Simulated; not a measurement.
A plane-wave DFT run (scalar-relativistic PAW potentials unless the input names others): input and command.

```yaml
crystal:
  lattice:
    - [0.0, -2.2535006075, -2.2535006075]
    - [-2.2535006075, 0.0, -2.2535006075]
    - [2.2535006075, 2.2535006075, -4.507001215]
  atoms:
    - { symbol: Ga, position: [0.5815227535, 0.4592385193, 0.500000208] }
    - { symbol: Ga, position: [-0.0815227535, 0.0407614807, -2.08e-07] }
    - { symbol: "N", position: [0.3084150531, 0.4082925713, 0.8749998043] }
    - { symbol: "N", position: [0.9415849469, 0.8417074287, 0.3750001957] }
basis:
  ecutwfc: 420
kpoints:
  mp_grid: { grid: [12, 11, 11] }
hamiltonian:
  xc: pbe
scf:
  occupations: { method: gaussian, width: 0.05 }
  max_iter: 80
output:
  forces: true
  eigenvalues: true
  stress: true
```

```bash
dft run input.yaml --threads 2 --pin off --max-ram 5120MiB --backend cpu --events-out ev --progress --plain --runs-dir out
```

Abridged log:
```
Warning: crystal.symmetry: narrowed to the stabiliser of the k-point mesh — unitary ops 2 → 1; excluded 1 operation that carries a point of the 12×11×11 mesh (shift [0, 0, 0]) off the mesh (the run samples exactly the mesh kpoints.mp_grid names, as under crystal.symmetry.detect: false, and its converged state has the mesh's symmetry, not the crystal's; ε∞, the Born charges and the force constants of a linear response (`dielectric:` by the response, `phonons.method: dfpt`) are averaged over those of the crystal's operations that the state keeps within a tolerance, where `mesh_tensors`, `unavera ...
Pseudopotentials: kind: paw
Pseudopotential: Ga, paw, valence charge 13, recommended cutoff 420 eV (normal)
Pseudopotential: N, paw, valence charge 5, recommended cutoff 420 eV (normal)
Functional definition: PBE
Crystal: 4 atoms, lattice volume = 45.775 Å³
Basis set: ecut = 420 eV, 893 PW (Γ), exchange–correlation on 48×48×80 points (8 copies of the dense FFT grid, shifted against one another)
Bands: 22, of which v1, the nominal top of the filled ones, is band 18 counted from 1 (17 counted from 0)
Symmetry: 1 space group operations
k-points: 727 of 1452 (time reversal used)
Initial density: superposition of atomic densities (neutral atoms: chi_scale 0, normalization atom), corrected by the library's trained network
Initial wavefunctions: pseudopotential atomic-orbital guess
Functional: x = pbe(κ = 0.804, μ = 0.21951497), c = pbe(β = 0.06672455)
SCF iter   1: F=—  HF=-8335.531000 eV  |F-HF|=—  |Δ(HF+E_count)|=         —  Δρ=9.84e-4  dr2=1.87e-4  ethr=1.77e-3  ⟨swp⟩=5.2  Hψ=64203  notcnv=0
SCF iter   2: F=—  HF=-8335.531589 eV  |F-HF|=—  |Δ(HF+E_count)|=   5.89e-4  Δρ=4.71e-4  dr2=3.77e-5  ethr=5.19e-7  ⟨swp⟩=2.4  Hψ=35308  notcnv=0
SCF iter   3: F=—  HF=-8335.531704 eV  |F-HF|=—  |Δ(HF+E_count)|=   1.15e-4  Δρ=1.29e-4  dr2=4.15e-6  ethr=1.05e-7  ⟨swp⟩=2.1  Hψ=28261  notcnv=0
SCF iter   4: F=—  HF=-8335.531711 eV  |F-HF|=—  |Δ(HF+E_count)|=   6.90e-6  Δρ=3.29e-5  dr2=3.84e-7  ethr=1.15e-8  ⟨swp⟩=2.0  Hψ=29080  notcnv=0
SCF iter   5: F=-8335.531711 eV  HF=-8335.531711 eV  |F-HF|=4.42e-8  |Δ(HF+E_count)|=   2.42e-7  Δρ=1.18e-5  dr2=2.45e-8  ethr=1.07e-9  ⟨swp⟩=2.0  Hψ=28160  notcnv=0
SCF iter   6: F=-8335.531711 eV  HF=-8335.531711 eV  |F-HF|=2.07e-10  |Δ(HF+E_count)|=   4.98e-8  Δρ=2.94e-6  dr2=1.70e-9  ethr=6.81e-11  ⟨swp⟩=2.0  Hψ=55788  notcnv=0
SCF 1 converged in 6 iterations: F = -8335.531711 eV  dr2 = 1.70e-9
SCF converged after 6 iterations
Free energy (F): -8335.531711 eV
Harris-Foulkes:  -8335.531711 eV  (|F-HF|=2.07e-10)
Internal energy: -8335.531711 eV  (E = F + TS)
E sigma→0 (E₀):  -8335.531711 eV
Fermi energy:    10.497141 eV
--- Forces (eV/Å), atoms counted from 1 ---
  atom   1  Ga    -0.27583611     0.92401799     0.27583851
  atom   2  Ga     0.60454642    -0.70278040    -0.60455260
  atom   3  N     -0.07075591    -0.26907440     0.07075704
  atom   4  N     -0.25795428     0.04783765     0.25795692
--- Stress (GPa, compression-positive) ---
        5.062326      -0.259642       0.223175
       -0.259642       1.476904       0.259856
        0.223175       0.259856       5.062230
  P = ⅓ Tr σ = 3.8672 GPa (38.672 kbar)
```

One setting here is unusual or wrong in general: a mesh that breaks the symmetry (kpoints.mp_grid.grid: [12, 12, 10] → [12, 11, 11]). For this cell it did little harm to the result: the run converged in 6 SCF iterations (reference: 6) with an energy at zero smearing 0.01 meV/atom below the reference's, pressure 3.87 GPa, largest force 1.107 eV/Å, gap on the mesh 1.50 eV. The program drops the symmetry operations that the mesh breaks, which leaves more k-points to solve, 727 here. A reference run from the same start on usual settings converged with pressure 3.87 GPa, largest force 1.107 eV/Å, gap on the mesh 1.50 eV.

It took 15 s on 2 threads of Intel(R) Xeon(R) 6975P-C (Granite Rapids), on a shared host, peak memory 0.94 GiB.